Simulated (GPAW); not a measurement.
Set up this calculation in GPAW 26.7.0, as an ASE script.

- Task: relaxation of cell and atoms
- Functional: PBEsol
- Potentials or basis: PAW data sets generated in the run's folder for this functional
- Cutoff: 600 eV
- Basis: pw
- k mesh: 13 × 13 × 13
- Occupations: fermi-dirac, width 0.05 eV
- Spin: no spin polarisation
- Maxiter: 150
- Optimizer: BFGS
- Fmax: 0.02 eV/Å
- Max steps: 60
- Convergence: density=1e-05 forces=0.0001

Cu:

```xyz
1
Lattice="0.0000 1.8075 1.8075 1.8075 0.0000 1.8075 1.8075 1.8075 0.0000" Properties=species:S:1:pos:R:3 pbc="T T T"
Cu    0.0000    0.0000    0.0000
```

These files were run (other wordings do the same):

run.py

```python
from ase import Atoms
from ase.filters import FrechetCellFilter
from ase.io import write
from ase.optimize import BFGS
from gpaw import GPAW, PW, setup_paths

setup_paths.insert(0, '.')

atoms = Atoms(['Cu'],
              cell=[[0.0, 1.8075, 1.8075],
                    [1.8075, 0.0, 1.8075],
                    [1.8075, 1.8075, 0.0]],
              scaled_positions=[[0.0, 0.0, 0.0]],
              pbc=True)

calc = GPAW(mode=PW(600),
            xc='PBEsol',
            kpts={'size': (13, 13, 13), 'gamma': True},
            occupations={'name': 'fermi-dirac', 'width': 0.05},
            nbands=14,
            convergence={'density': 1e-05, 'forces': 0.0001},
            maxiter=150,
            txt='gpaw.txt')
atoms.calc = calc
opt = BFGS(FrechetCellFilter(atoms), trajectory='relax.traj', logfile='-')
done = opt.run(fmax=0.02, steps=60)
calc.write('gs.gpw')
write('result.traj', atoms)
print('Converged:', done)
print('Cell:', atoms.cell.cellpar().round(4))
print('Volume:', round(atoms.get_volume(), 4))
print(atoms.get_scaled_positions().round(5))
```

Potentials or basis: PAW data sets generated in the run's folder for this functional, pw.

Command:

```sh
$ gpaw-setup -f PBEsol Cu
$ OMP_NUM_THREADS=1 python run.py
```

It gave:

```yaml
Relaxed_volume: 11.44 Å³/atom
Relaxed_cell: a = 2.529 Å, b = 2.529 Å, c = 2.529 Å, α = 60.00°, β = 60.00°, γ = 60.00°
Space_group_after_relaxing_to_0.05_Å: Fm-3m (No. 225)
Energy_gained_by_relaxing: 5.0 meV/atom
Ionic_steps: 3
Pressure_after_relaxing: 0.1 GPa
Band_gap_on_the_k_mesh: none (metal or under the smearing width)
```

Caveat: with this Cu data set, volumes or pressures lay over 1.5 % or 2 GPa off other programs in two to four cells of ten; the real-space grid changes only in steps as the cell moves.

It took 14 s on 1 thread of AMD EPYC 9R45 96-Core Processor (Zen 5), with other jobs on the host, peak memory 0.16 GiB.
